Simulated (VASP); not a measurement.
The system is InTe.

```
CELL_PARAMETERS angstrom
0.00000 3.08000 3.08000
3.08000 0.00000 3.08000
3.08000 3.08000 0.00000
ATOMIC_POSITIONS crystal
Te 0.50000 0.50000 0.50000
In 0.00000 0.00000 0.00000
```

- Program: VASP 6.6.1
- Task: relaxation of cell and atoms
- Functional: BLYP
- Dispersion: D3
- Potentials or basis: VASP PAW PBE potentials, release 64 (Te, In_d)
- Cutoff: 600 eV
- k mesh: 8 × 8 × 8
- Occupations: fermi-dirac, width 0.05 eV
- Spin: no spin polarisation

At the start: pressure 5.2 GPa; volume 29.22 Å³/atom.

Problem. How do energy, volume and symmetry change on relaxing?

Solution. Over 3 steps the energy falls by 51.5 meV/atom and the volume is 32.71 Å³/atom (+12.0 %); space group Fm-3m (No. 225, to 0.05 Å).

The path:
```
step  energy change (eV)  largest force (eV/Å)  pressure (GPa)  volume (Å³)
   1              0.0000                0.0000            5.22        58.44
   2             -0.0997                0.0000           -0.71        66.87
   3             -0.1029                0.0000            0.02        65.43
```

Final structure:
```yaml
crystal:
  lattice:
    - [0.00000, 3.19825, 3.19825]
    - [3.19825, 0.00000, 3.19825]
    - [3.19825, 3.19825, 0.00000]
  atoms:
    - { symbol: Te, position: [0.50000, 0.50000, 0.50000] }
    - { symbol: In, position: [0.00000, 0.00000, 0.00000] }
```

Caveat: the PAW data sets were made with another functional, which shifts forces and pressure a little; the volume moved by +12 % from the deposited cell, more than functionals usually miss; pairwise dispersion overbinds metals, which lowers pressure and volume.

Timing: the BLYP+D3 cell relaxation behind this (2 atoms in its input) needed 93 s (wall time) on one MPI rank of Intel Xeon Platinum 8488C (Sapphire Rapids). Command: `mpirun -np 1 vasp_std > vasp.out`. The host was shared with other jobs, which can slow a run.
